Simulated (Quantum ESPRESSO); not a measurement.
HgTe:

```
Hg Te
1.0
     0.00000    3.18000    3.18000
     3.18000    0.00000    3.18000
     3.18000    3.18000    0.00000
Hg Te
1 1
Cartesian
  0.0000 0.0000 0.0000
  3.1800 3.1800 3.1800
```

Measurements of this composition are mostly on another form, of space group No. 216.

| Quantity | Value |
| --- | --- |
| Program | Quantum ESPRESSO 7.5 |
| Task | single point |
| Functional | PBE |
| Potentials or basis | SSSP 1.3 efficiency PBE |
| Cutoff | 816 eV |
| Density cutoff | 5987 eV |
| k mesh | 7 × 7 × 7 |
| Occupations | fermi-dirac, width 0.05 eV |
| Spin | no spin polarisation |

On this cell: pressure -3.9 GPa; largest force zero by symmetry; band gap on the k mesh none (metal or under the smearing width).

The same run follows on a disturbed copy (atoms moved at random, drawn with an rms of 0.05 Å):

```xyz
2
Lattice="0.0000 3.1800 3.1800 3.1800 0.0000 3.1800 3.1800 3.1800 0.0000" Properties=species:S:1:pos:R:3 pbc="T T T"
Hg    0.0923   -0.0104   -0.0021
Te    3.1737    3.1553    3.2190
```

Q: What changes?

A: The energy (extrapolated to zero smearing) moves by +2.0 meV/atom; pressure -3.7 GPa; largest force 0.076 eV/Å; band gap on the k mesh none (metal or under the smearing width).

Forces in eV/Å, atoms in the order of the input:
```
Hg  -0.070 -0.009  0.026
Te   0.070  0.009 -0.026
```

Stress tensor (GPa, compression positive):
```
-3.57 -0.01  0.01
-0.01 -3.84  0.00
 0.01  0.00 -3.80
```

Of two timed runs behind this (PBE single point; inputs of 2 atoms), the shorter took 35 s of wall time and the longer 3.7 min, on one thread of Arm Neoverse V2. Launch command of the longer: `OMP_NUM_THREADS=1 pw.x -in pw.in > pw.out`. The hosts were shared with other jobs.
